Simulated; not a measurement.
MgPd: computed properties

The calculation used DFT PBEsol, scalar-relativistic, plane waves, PAW.

Settings: cutoff 420 eV, Γ-centred mesh 14×14×14 on the computed 2-atom cell, Gaussian smearing of 0.10 eV; no spin polarisation.

The structure is relaxed at this level of theory with its symmetry kept. Whether it is the stable form of this composition wasn't checked.

```
Mg Pd
1.0
     3.14139    0.00000    0.00000
     0.00000    3.14139    0.00000
     0.00000    0.00000    3.14139
Mg Pd
1 1
Direct
  0.00000 0.00000 0.00000
  0.50000 0.50000 0.50000
```

```json
{
 "Space group": "Pm-3m (No. 221)",
 "Volume per atom": "15.50 Å³",
 "Formation energy from the elements' standard states (uncorrected)": "-0.700 eV/atom",
 "Kohn–Sham band gap": "none (metal)",
 "Density of states at the Fermi level": "0.87 states/eV per cell",
 "Bulk modulus": "105 GPa",
 "Its pressure derivative": "4.7",
 "Bader charges (e)": "Mg (1 in the cell) 1.53, Pd (1 in the cell) -1.53"
}
```

Time and hardware: 11 of the runs behind this took 0.89 to 17 s of wall time each (median 3.3 s), on 1 to 4 threads of Arm Neoverse V1 (where recorded). Some hosts were shared, so the times are rough. The program was a development build.
